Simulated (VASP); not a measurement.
# ZrSiO4 (Zircon) (I4_1/amd) in VASP: notebook, part 2 of 2

VASP 6.6.1. Earlier steps stand in the parts before.

## 3. Relaxation of cell and atoms, PBE, target pressure 8.46 GPa, at which the enthalpy is minimised

This run uses another cell than the first one, of 10.77 Å³/atom, 0.990 times its volume.

INCAR reads:

```
PREC = Accurate
ENCUT = 600
EDIFF = 1E-7
ISMEAR = 0
SIGMA = 0.03
LREAL = False
LASPH = True
NELM = 80
ALGO = Normal
ISIF = 3
LWAVE = False
LCHARG = False
GGA = PE
IBRION = 2
NSW = 90
EDIFFG = -0.005
PSTRESS = 84.6
KPAR = 4
```

KPOINTS reads:

```
regular mesh
0
Gamma
  6 6 6
```

POSCAR reads:

```
ZrSiO4                                  
1.0
   -3.2870318068      3.2870318068      2.9900609236
    3.2870318068     -3.2870318068      2.9900609236
    3.2870318068      3.2870318068     -2.9900609236
  Zr              Si              O             
     2     2     8
Direct
     0.7500000000000000    0.2500000000000000    0.5000000000000000
     0.0000000000000000    0.0000000000000000    0.0000000000000000
     0.2500000000000000    0.7500000000000000    0.5000000000000000
     0.5000000000000000    0.5000000000000000    0.0000000000000000
     0.1348497596382434    0.3202334098386908    0.8146163497995524
     0.0702334098386909    0.7556170600391312    0.6853836502004476
     0.5056170600391312    0.3202334098386908    0.1853836502004475
     0.0702334098386909    0.3848497596382433    0.3146163497995526
     0.6151502403617567    0.9297665901613091    0.6853836502004476
     0.6797665901613091    0.8651502403617567    0.1853836502004475
     0.2443829399608687    0.9297665901613091    0.3146163497995526
     0.6797665901613091    0.4943829399608687    0.8146163497995524
```

Potentials or basis: VASP PAW PBE potentials, release 64 (Zr_sv, Si, O).

Started as:

```
cat potpaw_PBE.64/Zr_sv/POTCAR potpaw_PBE.64/Si/POTCAR potpaw_PBE.64/O/POTCAR > POTCAR
mpirun -np 4 vasp_std > vasp.out
```

OUTCAR:

```text
PREC = Accurate
   ENCUT = 600
   EDIFF = 1E-7
   ISMEAR = 0
   LREAL = False
   LASPH = True
   NELM = 80
   ISIF = 3
   GGA = PE
   IBRION = 2
   NSW = 90
   EDIFFG = -0.005
   PSTRESS = 84.6

 ion  position               nearest neighbor table
   1  0.750  0.250  0.500-   5 2.11  10 2.11   7 2.11  12 2.11   6 2.27  11 2.27   9 2.27   8 2.27
                             3 2.99   3 2.99   2 3.61   2 3.61   2 3.61   2 3.61
[... 1526 lines left out ...]
  energy-cutoff  :      600.00
  volume of cell :      129.27
      direct lattice vectors                 reciprocal lattice vectors
    -3.288108080  3.288108080  2.989061949     0.000000000  0.152063128  0.167276560
     3.288108080 -3.288108080  2.989061949     0.152063128  0.000000000  0.167276560
     3.288108080  3.288108080 -2.989061949     0.152063128  0.152063128  0.000000000

 POSITION                                       TOTAL-FORCE (eV/Angst)
 -----------------------------------------------------------------------------------
      0.00000      3.28811      1.49453        -0.000000     -0.000000     -0.000000
      3.28811      3.28811     -2.98906        -0.000000     -0.000000     -0.000000
      3.28811      0.00000      1.49453        -0.000000     -0.000000     -0.000000
      3.28811      3.28811      0.00000        -0.000000     -0.000000     -0.000000
      3.28811      2.06877     -1.07426        -0.000000     -0.002260      0.001581
      4.50745      0.00000      0.42027         0.002260     -0.000000      0.001581
      0.00000      1.21934      1.91480        -0.000000      0.002260      0.001581
      2.06877     -0.00000      0.42027        -0.002260     -0.000000      0.001581
      3.28811      1.21934      2.56879        -0.000000      0.002260     -0.001581
      1.21934     -0.00000      4.06332         0.002260     -0.000000     -0.001581
      3.28811     -1.21934      2.56879        -0.000000     -0.002260     -0.001581
      2.06877      3.28811      1.07426        -0.002260     -0.000000     -0.001581
 -----------------------------------------------------------------------------------
    total drift:                                0.000000      0.000000     -0.000000

  FREE ENERGIE OF THE ION-ELECTRON SYSTEM (eV)
  ---------------------------------------------------
  free  energy   TOTEN  =      -105.0941041003 eV

  energy  without entropy=     -105.0941041003  energy(sigma->0) =     -105.09410410

  enthalpy is  TOTEN    =       -98.2684094399 eV   P V=        6.8256946605

 reached required accuracy - stopping structural energy minimisation
```

OSZICAR:

```text
N       E                     dE             d eps       ncg     rms          rms(c)
DAV:   1     0.720629567400E+03    0.72063E+03   -0.49158E+04  2880   0.186E+03
DAV:   2    -0.705414678292E+02   -0.79117E+03   -0.77074E+03  3592   0.438E+02
DAV:   3    -0.120660789918E+03   -0.50119E+02   -0.49925E+02  3856   0.113E+02
[... 18 lines left out ...]
DAV:   3    -0.105094108404E+03    0.35492E-04   -0.56945E-05  3544   0.467E-02    0.128E-02
DAV:   4    -0.105094105699E+03    0.27049E-05   -0.11882E-05  4208   0.159E-02    0.838E-03
DAV:   5    -0.105094104660E+03    0.10389E-05   -0.62005E-07  3504   0.471E-03    0.270E-03
DAV:   6    -0.105094104140E+03    0.52039E-06   -0.15613E-07  2056   0.249E-03    0.429E-04
DAV:   7    -0.105094104100E+03    0.39442E-07   -0.34243E-08  1912   0.984E-04
   2 F= -.98268409E+02 E0= -.98268409E+02  d E =-.596768E-04
```

CONTCAR:

```text
ZrSiO4
   1.00000000000000
    -3.2881080800107965    3.2881080800107965    2.9890619494304969
     3.2881080800107965   -3.2881080800107965    2.9890619494304969
     3.2881080800107965    3.2881080800107965   -2.9890619494304969
  Zr              Si              O
     2     2     8
Direct
     0.7500000000000000    0.2500000000000000    0.5000000000000000
     0.0000000000000000    0.0000000000000000    1.0000000000000000
     0.2500000000000000    0.7500000000000000    0.5000000000000000
     0.5000000000000000    0.5000000000000000    1.0000000000000000
     0.1348852220699820    0.3203018462668180    0.8145833758031640
     0.0703018462668180    0.7557184704636398    0.6854166241968360
     0.5057184704636398    0.3203018462668180    0.1854166241968360
     0.0703018462668180    0.3848852220699820    0.3145833758031640
     0.6151147779300180    0.9296981537331820    0.6854166241968360
     0.6796981537331820    0.8651147779300180    0.1854166241968360
     0.2442815295363602    0.9296981537331820    0.3145833758031640
     0.6796981537331820    0.4942815295363602    0.8145833758031640

  0.00000000E+00  0.00000000E+00  0.00000000E+00
  0.00000000E+00  0.00000000E+00  0.00000000E+00
  0.00000000E+00  0.00000000E+00  0.00000000E+00
  0.00000000E+00  0.00000000E+00  0.00000000E+00
  0.00000000E+00  0.00000000E+00  0.00000000E+00
  0.00000000E+00  0.00000000E+00  0.00000000E+00
  0.00000000E+00  0.00000000E+00  0.00000000E+00
  0.00000000E+00  0.00000000E+00  0.00000000E+00
  0.00000000E+00  0.00000000E+00  0.00000000E+00
  0.00000000E+00  0.00000000E+00  0.00000000E+00
  0.00000000E+00  0.00000000E+00  0.00000000E+00
  0.00000000E+00  0.00000000E+00  0.00000000E+00
```

Run time: 71 s. Hardware: 4 MPI ranks of Intel Xeon 6975P-C (Granite Rapids), shared host; peak memory 0.45 GiB.

What came out:

- Free energy: -105.0941 eV
- Relaxed volume: 10.77 Å³/atom
- Relaxed cell: a = 5.528 Å, b = 5.528 Å, c = 5.528 Å, α = 107.00°, β = 107.00°, γ = 114.53°
- Space group after relaxing (to 0.05 Å): I4_1/amd (No. 141)
- Energy change on relaxing (the enthalpy is what falls): -0.2 meV/atom
- Ionic steps: 2
- Pressure after relaxing: 8.4 GPa
- Band gap on the k mesh: 4.83 eV, indirect (least direct gap 5.09 eV)

Forces in eV/Å, atoms in the order of the input:
```
Zr   0.000  0.000  0.000
Zr   0.000  0.000  0.000
Si   0.000  0.000  0.000
Si   0.000  0.000  0.000
O    0.000 -0.002  0.002
O    0.002  0.000  0.002
O    0.000  0.002  0.002
O   -0.002  0.000  0.002
O    0.000  0.002 -0.002
O    0.002  0.000 -0.002
O    0.000 -0.002 -0.002
O   -0.002  0.000 -0.002
```

The path:
| step | energy change (eV) | largest force (eV/Å) | pressure (GPa) | volume (Å³) |
| --- | --- | --- | --- | --- |
| 1 | 0.0000 | 0.0096 | 8.49 | 129.23 |
| 2 | -0.0022 | 0.0028 | 8.42 | 129.27 |

Final structure:
```
CELL_PARAMETERS angstrom
-3.28811 3.28811 2.98906
3.28811 -3.28811 2.98906
3.28811 3.28811 -2.98906
ATOMIC_POSITIONS crystal
Zr 0.75000 0.25000 0.50000
Zr 0.00000 0.00000 0.00000
Si 0.25000 0.75000 0.50000
Si 0.50000 0.50000 0.00000
O 0.13489 0.32030 0.81458
O 0.07030 0.75572 0.68542
O 0.50572 0.32030 0.18542
O 0.07030 0.38489 0.31458
O 0.61511 0.92970 0.68542
O 0.67970 0.86511 0.18542
O 0.24428 0.92970 0.31458
O 0.67970 0.49428 0.81458
```

Caveat: the cell is relaxed towards a set pressure, so the enthalpy falls and the energy may rise. A k mesh can miss the band edges.
